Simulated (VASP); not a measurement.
# LaFeO3 (Pm-3m) in VASP: notebook

Runs on LaFeO3. Level: PBE0. Tasks: single point.

Everything below comes from runs of VASP 6.6.1. Logs are shortened: lines on timing, memory, paths and dates and some standing lists are left out, and cuts for length are marked.

### Step 1. The structure

Symmetry: Pm-3m, No. 221, cubic system. The conventional cell has a = 3.850 Å, b = 3.850 Å, c = 3.850 Å, α = 90.00°, β = 90.00°, γ = 90.00°. Fe (site symmetry m-3m) has 6 O at 1.93 Å as nearest neighbours. Around O (site symmetry 4/mmm) lie 2 Fe at 1.93 Å. La (site symmetry m-3m) has 12 O at 2.72 Å as nearest neighbours.

Measurements of this composition are mostly on another form, of space group No. 62.

### Step 2. Single point, PBE0, collinear spin, typed start

POSCAR

```
LaFeO3
1.0
    3.8503388700      0.0000000000      0.0000000000
    0.0000000000      3.8503388700      0.0000000000
    0.0000000000      0.0000000000      3.8503388700
Fe O La
1 3 1
Direct
    0.5000000000      0.5000000000      0.5000000000
    0.5000000000      0.5000000000      0.0000000000
    0.0000000000      0.5000000000      0.5000000000
    0.5000000000      0.0000000000      0.5000000000
    0.0000000000      0.0000000000      0.0000000000
```

INCAR.step1

```
  PREC = Accurate
  ENCUT = 520
  EDIFF = 1E-5
  ISMEAR = 1
  SIGMA = 0.0348
  LREAL = False
  LASPH = True
  NELM = 150
  ALGO = Normal
  ISIF = 2
  LWAVE = True
  LCHARG = False
  ISPIN = 2
  MAGMOM = 3.35 0 0 0 0
  LORBIT = 11
  LMAXMIX = 6
  NBANDS = 30
  GGA = PE
```

INCAR.step2

```
  PREC = Accurate
  ENCUT = 520
  EDIFF = 1E-7
  ISMEAR = 1
  SIGMA = 0.0348
  LREAL = False
  LASPH = True
  NELM = 150
  ALGO = Normal
  ISIF = 2
  LWAVE = False
  LCHARG = False
  ISPIN = 2
  MAGMOM = 3.35 0 0 0 0
  LORBIT = 11
  LMAXMIX = 6
  GGA = PE
  LHFCALC = True
  AEXX = 0.25
  PRECFOCK = Fast
  HFRCUT = -1
  NBANDS = 30
  ISTART = 1
```

KPOINTS

```
regular mesh
0
Gamma
  2 2 2
```

Potentials or basis: VASP PAW PBE potentials, release 64 (Fe, O, La).

Started as:

```
$ cat potpaw_PBE.64/Fe/POTCAR potpaw_PBE.64/O/POTCAR potpaw_PBE.64/La/POTCAR > POTCAR
$ cp INCAR.step1 INCAR
$ mpirun -np 1 vasp_std > vasp.out
$ cp INCAR.step2 INCAR
$ mpirun -np 1 vasp_std > vasp.out
```

OUTCAR:

```text
PREC = Accurate
   ENCUT = 520
   EDIFF = 1E-7
   ISMEAR = 1
   LREAL = False
   LASPH = True
   NELM = 150
   ISIF = 2
   ISPIN = 2
   LORBIT = 11
   GGA = PE
   LHFCALC = True
   AEXX = 0.25
   PRECFOCK = Fast
   ISTART = 1

 ion  position               nearest neighbor table
   1  0.500  0.500  0.500-   2 1.93   3 1.93   4 1.93   2 1.93   4 1.93   3 1.93   5 3.33   5 3.33
                             5 3.33   5 3.33   5 3.33   5 3.33   5 3.33   5 3.33
   2  0.500  0.500  0.000-   1 1.93   1 1.93   5 2.72   5 2.72   5 2.72   5 2.72
   3  0.000  0.500  0.500-   1 1.93   1 1.93   5 2.72   5 2.72   5 2.72   5 2.72
   4  0.500  0.000  0.500-   1 1.93   1 1.93   5 2.72   5 2.72   5 2.72   5 2.72
   5  0.000  0.000  0.000-   2 2.72   3 2.72   4 2.72   3 2.72   4 2.72   2 2.72   3 2.72   3 2.72
                             2 2.72   4 2.72   4 2.72   2 2.72   1 3.33   1 3.33   1 3.33   1 3.33

  LATTYP: Found a simple cubic cell.
 ALAT       =     3.8503388700

  Lattice vectors:

 A1 = (   3.8503388700,   0.0000000000,   0.0000000000)
 A2 = (   0.0000000000,   3.8503388700,   0.0000000000)
 A3 = (   0.0000000000,   0.0000000000,   3.8503388700)

Analysis of symmetry for initial positions (statically):
=====================================================================
 Subroutine PRICEL returns:
 Original cell was already a primitive cell.

 Routine SETGRP: Setting up the symmetry group for a
 simple cubic supercell.

 Subroutine GETGRP returns: Found 48 space group operations
 (whereof 48 operations were pure point group operations)
 out of a pool of 48 trial point group operations.

The static configuration has the point symmetry O_h .

Analysis of symmetry for dynamics (positions and initial velocities):
=====================================================================
 Subroutine PRICEL returns:
 Original cell was already a primitive cell.

 Routine SETGRP: Setting up the symmetry group for a
 simple cubic supercell.

 Subroutine GETGRP returns: Found 48 space group operations
 (whereof 48 operations were pure point group operations)
 out of a pool of 48 trial point group operations.

The dynamic configuration has the point symmetry O_h .

Analysis of structural, dynamic, and magnetic symmetry:
=====================================================================
 Subroutine PRICEL returns:
 Original cell was already a primitive cell.

 Routine SETGRP: Setting up the symmetry group for a
 simple cubic supercell.

 Subroutine GETGRP returns: Found 48 space group operations
 (whereof 48 operations were pure point group operations)
 out of a pool of 48 trial point group operations.
[... 131 lines left out ...]
  NGX = 16; NGY = 16; NGZ = 16

 number of electron      37.0000019 magnetization       3.7494555

 Free energy of the ion-electron system (eV)
  ---------------------------------------------------
  ext. energy  EPLUGINS =         0.00000000
  ---------------------------------------------------
  free energy    TOTEN  =       -53.43108112 eV

  energy without entropy =      -53.42945700  energy(sigma->0) =      -53.43053975

 E-fermi :   8.3530     XC(G=0):  -9.3330

 val. band max:        8.3459424323   @ k =   0.5000   0.0000   0.0000
 cond. band min:      10.4674016348   @ k =   0.5000   0.5000   0.0000
 fundamental gap:      2.1214592025
 Fermi energy:         8.3529512038

 spin component 1

 k-point     1 :       0.0000    0.0000    0.0000
  band No.  band energies     occupation
      1     -27.3332      1.00000
      2     -14.1686      1.00000
      3     -12.7249      1.00000
      4     -12.7249      1.00000
      5      -9.6986      1.00000
      6      -9.6986      1.00000
[... 121 lines left out ...]
     29      13.8676      0.00000
     30      13.8676      0.00000
 Fermi energy:         8.3529512038

 spin component 2

 k-point     1 :       0.0000    0.0000    0.0000
  band No.  band energies     occupation
      1     -27.3404      1.00000
      2     -13.9574      1.00000
      3     -12.4099      1.00000
      4     -12.4099      1.00000
      5      -9.7103      1.00000
      6      -9.7103      1.00000
[... 121 lines left out ...]
     29      13.8815      0.00000
     30      15.2107      0.00000

------------------------ aborting loop because EDIFF is reached ----------------------------------------

  FORCE on cell =-STRESS in cart. coord.  units (eV):
  Direction    XX          YY          ZZ          XY          YZ          ZX
  --------------------------------------------------------------------------------------
  -------------------------------------------------------------------------------------
  Total        0.2403695      0.2403695      0.2403695     -0.0000000     -0.0000000      0.0000000
  in kB        6.7467256      6.7467256      6.7467256     -0.0000000     -0.0000000      0.0000000
  external PRESSURE =       6.7467256 kB  Pullay stress =       0.0000000 kB

 VOLUME and BASIS-vectors are now :
 -----------------------------------------------------------------------------
  energy-cutoff  :      520.00
  volume of cell :       57.08
      direct lattice vectors                 reciprocal lattice vectors
     3.850338870  0.000000000  0.000000000     0.259717400  0.000000000  0.000000000
     0.000000000  3.850338870  0.000000000     0.000000000  0.259717400  0.000000000
     0.000000000  0.000000000  3.850338870     0.000000000  0.000000000  0.259717400

 POSITION                                       TOTAL-FORCE (eV/Angst)
 -----------------------------------------------------------------------------------
      1.92517      1.92517      1.92517         0.000000      0.000000      0.000000
      1.92517      1.92517      0.00000         0.000000      0.000000      0.000000
      0.00000      1.92517      1.92517         0.000000      0.000000      0.000000
      1.92517      0.00000      1.92517         0.000000      0.000000      0.000000
      0.00000      0.00000      0.00000         0.000000      0.000000      0.000000
 -----------------------------------------------------------------------------------
    total drift:                                0.000025     -0.000011      0.000016

  FREE ENERGIE OF THE ION-ELECTRON SYSTEM (eV)
  ---------------------------------------------------
  free  energy   TOTEN  =       -53.4310811157 eV

  energy  without entropy=      -53.4294570041  energy(sigma->0) =      -53.43053975

 total charge

# of ion       s       p       d       f       tot
--------------------------------------------------
    1        0.440   0.745   6.022   0.000   7.206
    2        1.567   3.507   0.000   0.000   5.074
    3        1.567   3.507   0.000   0.000   5.074
    4        1.567   3.507   0.000   0.000   5.074
    5        2.007   5.715   0.431   0.158   8.311
--------------------------------------------------
tot          7.149  16.980   6.452   0.158  30.739

 magnetization (x)

# of ion       s       p       d       f       tot
--------------------------------------------------
    1        0.047   0.023   3.474   0.000   3.544
    2        0.015   0.038   0.000   0.000   0.053
    3        0.015   0.038   0.000   0.000   0.053
    4        0.015   0.038   0.000   0.000   0.053
    5       -0.000   0.000  -0.016  -0.003  -0.019
--------------------------------------------------
tot          0.093   0.137   3.458  -0.003   3.685
```

OUTCAR.step1:

```text
PREC = Accurate
   ENCUT = 520
   EDIFF = 1E-5
   ISMEAR = 1
   LREAL = False
   LASPH = True
   NELM = 150
[... 516 lines left out ...]
    4        1.561   3.470   0.000   0.000   5.031
    5        2.000   5.705   0.471   0.222   8.397
--------------------------------------------------
tot          7.095  16.833   6.588   0.222  30.738

 magnetization (x)

# of ion       s       p       d       f       tot
--------------------------------------------------
    1        0.036   0.015   3.057   0.000   3.108
    2        0.015   0.080   0.000   0.000   0.095
    3        0.015   0.080   0.000   0.000   0.095
    4        0.015   0.080   0.000   0.000   0.095
    5       -0.000   0.002   0.002   0.004   0.007
--------------------------------------------------
tot          0.081   0.256   3.059   0.004   3.399
```

Run time: 2.8 min. Hardware: 1 thread of Intel Xeon Platinum 8488C (Sapphire Rapids), shared host; peak memory 0.21 GiB.

What came out:

```
Free energy                                           : -53.4311 eV
Pressure                                              : 0.7 GPa
Band gap on the k mesh                                : none (metal or under the smearing width)
Net moment                                            : 3.75 μB per cell
Site moments                                          : Fe +3.54; O +0.05; La -0.02 μB
Valence electrons inside the program's atomic spheres : Fe 7.21; O 5.07; La 8.31
```

Caveat: the k mesh is coarse (spacing up to 0.82 Å⁻¹), so the values aren't converged, least of all with exact exchange; the PAW data sets were made with another functional, which shifts forces and pressure a little; a cell with one magnetic atom can't hold antiferromagnetic order, which such compounds often take. The run has no spin-orbit coupling, so splittings on La are missing.

### Step 3. Single point, PBE0, collinear spin, twin_end start

POSCAR is that of step 2.

INCAR.step1

```
PREC = Accurate
ENCUT = 520
EDIFF = 1E-5
ISMEAR = 1
SIGMA = 0.0348
LREAL = False
LASPH = True
NELM = 150
ALGO = Normal
ISIF = 2
LWAVE = True
LCHARG = False
ISPIN = 2
MAGMOM = 3.69 0.06 0.06 0.06 -0.02
LORBIT = 11
LMAXMIX = 6
NBANDS = 30
GGA = PE
```

INCAR.step2

```
PREC = Accurate
ENCUT = 520
EDIFF = 1E-6
ISMEAR = 1
SIGMA = 0.0348
LREAL = False
LASPH = True
NELM = 150
ALGO = Normal
ISIF = 2
LWAVE = False
LCHARG = False
ISPIN = 2
MAGMOM = 3.69 0.06 0.06 0.06 -0.02
LORBIT = 11
LMAXMIX = 6
GGA = PE
LHFCALC = True
AEXX = 0.25
PRECFOCK = Fast
HFRCUT = -1
NBANDS = 30
ISTART = 1
```

KPOINTS

```
Automatic mesh
0
Gamma
  2 2 2
```

Potentials or basis: VASP PAW PBE potentials, release 64 (Fe, O, La).

Started as:

```
$ cat potpaw_PBE.64/Fe/POTCAR potpaw_PBE.64/O/POTCAR potpaw_PBE.64/La/POTCAR > POTCAR
$ cp INCAR.step1 INCAR
$ mpirun -np 1 vasp_std > vasp.out
$ cp INCAR.step2 INCAR
$ mpirun -np 1 vasp_std > vasp.out
```

Wall time 2.1 min (1 thread of Intel Xeon Platinum 8488C (Sapphire Rapids), shared host); peak memory 0.2 GiB.

Results (log left out):

```
Free energy                                           : -53.4311 eV
Pressure                                              : 0.7 GPa
Band gap on the k mesh                                : none (metal or under the smearing width)
Net moment                                            : 3.75 μB per cell
Site moments                                          : Fe +3.54; O +0.05; La -0.02 μB
Valence electrons inside the program's atomic spheres : Fe 7.21; O 5.07; La 8.31
```

Levels at points of the mesh, in eV from the Fermi level:
Spin up:
```csv
k point,band 18,band 19,band 20,band 21,band 22,band 23
"(0.00, 0.00, 0.00)",-4.76,-3.30,-3.30,-3.30,2.44,2.44
"(0.50, 0.00, 0.00)",-4.03,-3.68,-3.68,-1.57,4.76,5.10
"(0.50, 0.50, 0.00)",-4.26,-3.60,-3.43,2.11,4.80,4.80
"(0.50, 0.50, 0.50)",-3.36,-3.36,2.39,2.39,4.69,4.69
```
Spin down:
| k point | band 12 | band 13 | band 14 | band 15 | band 16 | band 17 | band 18 | band 19 | band 20 | band 21 |
| --- | --- | --- | --- | --- | --- | --- | --- | --- | --- | --- |
| (0.00, 0.00, 0.00) | -4.38 | -4.38 | -3.13 | -3.13 | -3.13 | -0.41 | -0.41 | -0.41 | 2.40 | 2.40 |
| (0.50, 0.00, 0.00) | -5.61 | -5.25 | -5.25 | -3.96 | -3.96 | -0.01 | 2.36 | 2.36 | 3.41 | 4.62 |
| (0.50, 0.50, 0.00) | -6.26 | -5.88 | -4.37 | -4.37 | -2.96 | 2.49 | 2.49 | 2.89 | 4.03 | 4.80 |
| (0.50, 0.50, 0.50) | -6.15 | -6.15 | -2.90 | -2.90 | -2.90 | 3.36 | 3.36 | 3.36 | 4.68 | 4.68 |

Caveat: the k mesh is coarse (spacing up to 0.82 Å⁻¹), so the values aren't converged, least of all with exact exchange; the PAW data sets were made with another functional, which shifts forces and pressure a little; a cell with one magnetic atom can't hold antiferromagnetic order, which such compounds often take.
